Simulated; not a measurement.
Crystal: TlBiSe2.

```
Bi Tl Se
1.0
     2.14116    1.23620    7.58498
    -2.14116    1.23620    7.58498
     0.00000   -2.47240    7.58498
Bi Tl Se
1 1 2
Direct
  0.00000 0.00000 0.00000
  0.50000 0.50000 0.50000
  0.26120 0.26120 0.26120
  0.73880 0.73880 0.73880
```

The cell comes from a database or a generator and needn't be the stable form of this composition.

- Program: an electronic-structure code
- Task: relaxation of cell and atoms
- Functional: revPBE
- Dispersion: D3(BJ)
- Potentials or basis: built-in PAW
- Cutoff: 420 eV (not typed: the program's choice for these potentials)
- k mesh: 7 × 7 × 7
- Occupations: fermi-dirac, width 0.05 eV
- Spin: no spin polarisation

At the start: volume 30.12 Å³/atom.

How do energy, volume and symmetry change on relaxing?

It ends after 5 steps and the volume is 28.99 Å³/atom (-3.7 %); space group R-3m (No. 166, to 0.05 Å).

The path:
```tsv
step	energy change (eV)	largest force (eV/Å)	volume (Å³)
1	0.0000	0.0108	120.46
2	-0.0131	0.1662	116.79
3	-0.0182	0.0074	116.37
4	-0.0185	0.0025	115.96
5	-0.0179	0.0023	115.96
```

Final structure:
```
Bi Tl Se
1.0
     2.11129    1.21895    7.50998
    -2.11129    1.21895    7.50998
     0.00000   -2.43791    7.50998
Bi Tl Se
1 1 2
Direct
  0.00000 0.00000 0.00000
  0.50000 0.50000 0.50000
  0.25971 0.25971 0.25971
  0.74029 0.74029 0.74029
```

Caveat: the plane-wave basis is chosen anew once the cell has moved, so the energies of steps on either side of that aren't comparable; the PAW data sets come from PBE, with cores solved anew for the run's functional, which leaves a small shift of forces and pressure.

Cost: the revPBE+D3(BJ) cell relaxation behind this (4 atoms in its input) took 91 s on 2 threads of AMD EPYC (Zen 3), with a peak memory of 0.56 GiB. Launch command: `dft run input.yaml --threads 2 --pin off --max-ram 5632MiB --backend cpu --events-out ev --progress --plain --runs-dir out`. The host was shared, and the program was a development build.
